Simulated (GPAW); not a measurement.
Set up this calculation in GPAW 26.7.0, as an ASE script.

| Quantity | Value |
| --- | --- |
| Task | single point |
| Functional | PBE |
| Potentials or basis | GPAW PAW data sets (gpaw-data 1.2.1) |
| Cutoff | 800 eV |
| Basis | pw |
| k mesh | 7 × 7 × 4 |
| Occupations | fermi-dirac, width 0.05 eV |
| Spin | no spin polarisation |
| Maxiter | 150 |

BiBrO:

```xyz
6
Lattice="3.9160 0.0000 0.0000 0.0000 3.9160 0.0000 0.0000 0.0000 8.0770" Properties=species:S:1:pos:R:3 pbc="T T T"
Bi    1.9580    0.0000    6.8331
Bi    0.0000    1.9580    1.2439
Br    1.9580    0.0000    2.8027
Br    0.0000    1.9580    5.2743
O     1.9580    1.9580    0.0000
O     0.0000    0.0000    0.0000
```

One way to write it, as run:

run.py

```python
from ase import Atoms
from ase.dft.bandgap import bandgap
from ase.io import write
from ase.units import Bohr, GPa
from gpaw import GPAW, PW
from gpaw.elf import elf_from_dft_calculation

atoms = Atoms(['Bi', 'Bi', 'Br', 'Br', 'O', 'O'],
              cell=[[3.916, 0.0, 0.0],
                    [0.0, 3.916, 0.0],
                    [0.0, 0.0, 8.077]],
              scaled_positions=[[0.5, 0.0, 0.846],
                                [0.0, 0.5, 0.154],
                                [0.5, 0.0, 0.347],
                                [0.0, 0.5, 0.653],
                                [0.5, 0.5, 0.0],
                                [0.0, 0.0, 0.0]],
              pbc=True)

calc = GPAW(mode=PW(800),
            xc='PBE',
            kpts={'size': (7, 7, 4), 'gamma': True},
            occupations={'name': 'fermi-dirac', 'width': 0.05},
            nbands=45,
            convergence={'density': 1e-05, 'energy': 1e-05},
            maxiter=150,
            txt='gpaw.txt')
atoms.calc = calc
energy = atoms.get_potential_energy()
forces = atoms.get_forces()
stress = atoms.get_stress()
calc.write('gs.gpw')
write('result.traj', atoms)
print(f'Energy: {energy:.6f} eV')
print('Forces (eV/A):')
print(forces.round(4))
print('Stress (GPa):', (stress / GPa).round(3))
print('Fermi level:', round(calc.get_fermi_level(), 4), 'eV')
print(f'Gap: {bandgap(calc)[0]:.4f} eV, direct: {bandgap(calc, direct=True)[0]:.4f} eV')

# fields on the real-space grid
write('density.cube', atoms, data=calc.get_pseudo_density() * Bohr**3)
write('potential.cube', atoms, data=calc.get_electrostatic_potential())
write('elf.cube', atoms, data=elf_from_dft_calculation(calc).data)
```

Potentials or basis: GPAW PAW data sets (gpaw-data 1.2.1), pw.

Launch:

```console
$ OMP_NUM_THREADS=1 python run.py
```

Results of the run:

| Quantity | Value |
| --- | --- |
| Pressure | 3.7 GPa |
| Largest force | 0.383 eV/Å |
| Band gap on the k mesh | 2.14 eV, indirect (least direct gap 2.35 eV) |

Caveat: spin-orbit coupling is left out, which as a rule narrows the gap of such compounds by several tenths of an eV; an odd mesh through Γ misses points on the zone boundary, where band edges often lie.

Wall time 2.8 min on 1 thread of Arm Neoverse V2 (shared host), peak memory 0.39 GiB.
